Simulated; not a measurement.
MgS (Niningerite): the effect of functional

MgS (Niningerite):

```
S Mg
1.0
     0.00000    2.60165    2.60165
     2.60165    0.00000    2.60165
     2.60165    2.60165    0.00000
S Mg
1 1
Direct
  0.50000 0.50000 0.50000
  0.00000 0.00000 0.00000
```

Alike in all runs:

| Quantity | Value |
| --- | --- |
| Program | unnamed code |
| Task | band structure |
| Potentials or basis | all-electron LAPW, scalar-relativistic |
| Cutoff | 184 eV (chosen from the basis error) |
| Basis error allowed | 0.001 eV/atom |
| k mesh | 9 × 9 × 9 |
| Occupations | fermi-dirac, width 0.05 eV |
| Spin | no spin polarisation |

**Question.** One run gave: gap on the mesh 3.59 eV; pressure 0.0 GPa. Which functional did it use?
A. PBEsol
B. LDA
C. r2SCAN

**Answer.** C.

```csv
functional,gap on the mesh (eV),pressure (GPa)
PBEsol,2.83,-1.0
LDA,2.69,-3.3
r2SCAN,3.59,0.0
```

Caveats: the mesh misses the band edges, which the band path finds closer together.

Runs at the PBE level aren't shown here.

Wall-clock times with 2 atoms in the input: LDA band structure, 6.7 s; PBEsol band structure, 6.9 s; r2SCAN band structure, 8.3 s. They ran on one thread of Arm Neoverse V1. The times give a sense of scale, and aren't a controlled comparison. The hosts were shared, so the times are rough. The program was a development build.
